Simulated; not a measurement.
## AlNi: a faulty run and its cure

The input below was meant for crystalline AlNi, with PBEsol, plane waves and PAW.

```yaml
crystal:
  lattice:
    - [1.938694, -1.95319015, 0.0]
    - [1.938694, 1.95319015, 0.0]
    - [0.0, 0.0, 3.0994300413]
  atoms:
    - { symbol: Al, position: [0.0, 0.0, 0.0] }
    - { symbol: Ni, position: [0.5, 0.5, 0.5] }
basis:
  ecutwfc: 420
kpoints:
  mp_grid: { grid: [16, 16, 14] }
hamiltonian:
  xc: pbesol
scf:
  occupations: { method: gaussian, width: 0.1 }
  max_iter: 1
output:
  forces: true
  stress: true
  eigenvalues: true
```

Command:

```bash
dft run input.yaml --threads 1 --pin off --max-ram 2560MiB --backend cpu --events-out ev --progress --plain --runs-dir out
```

The program printed (HF is the Harris–Foulkes energy, dr2 the density residual in eV):

```text
Pseudopotential: Al, paw, valence charge 3, recommended cutoff 420 eV (normal)
Pseudopotential: Ni, paw, valence charge 18, recommended cutoff 420 eV (normal)
Crystal: 2 atoms, lattice volume = 23.473 Å³
Basis set: ecut = 420 eV, 475 PW (Γ), exchange–correlation on 40×40×48 points (8 copies of the dense FFT grid, shifted against one another)
Bands: 15, of which v1, the nominal top of the filled ones, is band 11 counted from 1 (10 counted from 0)
Symmetry: 8 space group operations
Space group: Cmmm (ITA 65), of the structure as read, at distance tolerance 2.9e-5 Å
k-points: 584 of 3584
PAW frozen core: Al, regenerated for the run's functional, and the local potential with it (the file was generated under x = pbe(κ = 0.804, μ = 0.2195), c = pbe(β = 0.0667))
PAW frozen core: Ni, regenerated for the run's functional, and the local potential with it (the file was generated under x = pbe(κ = 0.804, μ = 0.2195), c = pbe(β = 0.0667))
Initial density: superposition of atomic densities, corrected by the library's trained network
SCF iter   1: HF=-6330.828660 eV  Δρ=1.91e-2  dr2=4.92e-2
Error: did not converge after 1 iterations: dr2 = 4.92e-2 (threshold 1.00e-7), under the density mixer `msr1`, which `scf.mixing.algorithm: auto` chose by the deck's other keys (type `scf.mixing.algorithm: msr1` to keep it); raise `scf.max_iter`, which need not help a stalled SCF …
```

Task: Why did this happen?

Result: The fault is too few SCF iterations allowed. The limit came before the density residual met its threshold. The cure is a higher or no limit.

The change to the input:

```diff
 scf:
-  max_iter: 1
```

Result of the mended run: a pressure of 0.35 GPa, no gap.

The mended run took 6.2 s on 1 thread of Intel(R) Xeon(R) 6975P-C (Granite Rapids), with other jobs on the host, peak memory 0.47 GiB.